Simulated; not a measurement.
CuO (Tenorite) under changes of volume

One of the cells (10.135 Å³/atom); the others are scaled copies at fixed shape and fractional positions:

```
Cu O
1.0
     2.34185   -1.71130    0.00000
     2.34185    1.71130    0.00000
    -0.85003    0.00000    5.05787
Cu O
2 2
Direct
  0.50000 0.00000 0.50000
  0.00000 0.50000 0.00000
  0.41840 0.58160 0.75000
  0.58160 0.41840 0.25000
```

```yaml
Program: an electronic-structure code
Functional: PBE
Dispersion: D3(BJ)
Potentials_or_basis: built-in PAW
Cutoff: "420 eV (not typed: the program's choice for these potentials)"
k_mesh: 10 × 10 × 5
Occupations: fermi-dirac, width 0.05 eV
Spin: no spin polarisation
```

| volume (Å³/atom) | energy over the lowest point (meV/atom) | pressure (GPa) | largest force (eV/Å) |
| --- | --- | --- | --- |
| 9.527 | 27.25 | 13.9 | 0.051 |
| 9.730 | 12.68 | 9.2 | 0.128 |
| 9.932 | ? | ? | ? |
| 10.135 | 0.00 | 1.2 | 0.264 |
| 10.338 | 0.70 | -2.2 | 0.323 |
| 10.540 | 5.45 | -5.2 | 0.378 |
| 10.743 | 13.80 | -7.9 | 0.428 |

Task: What does the run at 9.932 Å³/atom give?

Result: Energy over the lowest point 3.81 meV/atom; pressure 5.0 GPa; largest force 0.199 eV/Å.

Worked out: A Birch-Murnaghan fit of order 3 (a polynomial in V^(-2/3)) to the other rows has its minimum at 10.20 Å³/atom with B0 = V·E''(V) = 173 GPa and B' = 4.7 at fixed shape and positions, which overstates the stiffness. It gives 3.83 meV/atom at 9.932 Å³/atom, against the run's 3.81, and -dE/dV = 5.0 GPa, against 5.0.

Energies are extrapolated to zero smearing.

Caveats: the run has no spin polarisation; pairwise dispersion overbinds metals, which lowers pressure and volume.

Time and hardware: 7 timed runs behind this (PBE+D3(BJ) single point; inputs of 4 atoms) took 4 to 5.8 s of wall time each (median 4.8 s), on 2 threads of Intel Xeon Platinum 8259CL (Skylake/Cascade Lake). Launch command: `dft run input.yaml --threads 2 --pin off --max-ram 5120MiB --backend cpu --events-out ev --progress --plain --runs-dir out`. The hosts were shared, and the program was a development build.
